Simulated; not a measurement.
**BN: a jump of Li**

These are results of DFT PBE+D3(BJ), scalar-relativistic, plane waves, PAW, not measurements. Run with 420 eV cutoff, 2×2×2 k-mesh, shifted by half a step, Gaussian smearing of 0.02 eV, no spin polarisation.

Host crystal, relaxed:

```
B N
1.0
     1.25306    0.72345    3.29488
    -1.25306    0.72345    3.29488
     0.00000   -1.44691    3.29488
B N
1 1
Direct
  0.99970 0.99970 0.99970
  0.33274 0.33274 0.33274
```

In a supercell of 32 host sites with charge +1, interstitial Li hops to an equivalent place, moving 2.51 Å between the relaxed ends. Climbing-image nudged elastic band at fixed cell with images 0 (start) to 4 (end), the path measured over all atoms, converged to 0.05 eV/Å; the order of the saddle wasn't checked, and the small cell leaves errors of about a tenth of an eV.

Supercell rows in host cell vectors: -1 3 -1; -1 -1 3; 3 -1 -1. Li was set at (0.438, 0.500, 0.625) of the host cell.

At the relaxed start Li has 1 N at 1.97 Å, 3 N at 2.15 Å, 1 B at 2.22 Å, 2 B at 2.23 Å, 1 B at 2.44 Å, 2 B at 2.45 Å.

What barrier does the band give, and what surrounds the atom at the top?

0.09 eV at image 1, where Li has 1 N at 2.00 Å, 1 B at 2.06 Å, 2 N at 2.15 Å, 2 B at 2.27 Å, 2 B at 2.58 Å.

Cost: 1 run of about 7.6 core-minutes, on Arm Neoverse V1 (shared hosts).